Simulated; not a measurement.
Input and command of a calculation (plane waves; scalar-relativistic PAW potentials unless the input names others):

```yaml
crystal:
  lattice:
    - [3.2450931593, 0.0, 0.0]
    - [0.0, 3.2927791193, 0.0]
    - [0.0, 0.0, 3.2450931593]
  atoms:
    - { symbol: Ti, position: [0.0, 0.0, 0.0] }
    - { symbol: Al, position: [0.5, 0.5, 0.5] }
basis:
  ecutwfc: 420
kpoints:
  mp_grid: { grid: [12, 12, 12] }
hamiltonian:
  Xc: pbe
scf:
  occupations: { method: gaussian, width: 0.1 }
  max_iter: 50
output:
  forces: true
  eigenvalues: true
  stress: true
```

```bash
dft run input.yaml --threads 1 --pin off --max-ram 1331MiB --backend cpu --events-out ev --progress --plain --runs-dir out
```

What is wrong with this input?

The program refuses it, because of a misspelt key (the key hamiltonian.xc typed as Xc). With the key spelt rightly it is accepted.

Abridged log:
```
Error: YAML parse error: error: line 14 column 3: unknown field `Xc`, expected one of xc, dispersion, noncollinear_xc, pseudopotentials, hubbard, deformation_potential_offset, integrals
  --> <input>:14:3
   |
12 |   mp_grid: { grid: [12, 12, 12] }
13 | hamiltonian:
14 |   Xc: pbe
   |   ^ unknown field `Xc`, expected one of xc, dispersion, noncollinear_xc, pseudopotentials, hubbard, deformation_potential_offset, integrals
15 | scf:
16 |   occupations: { method: gaussian, width: 0.1 }
   |
```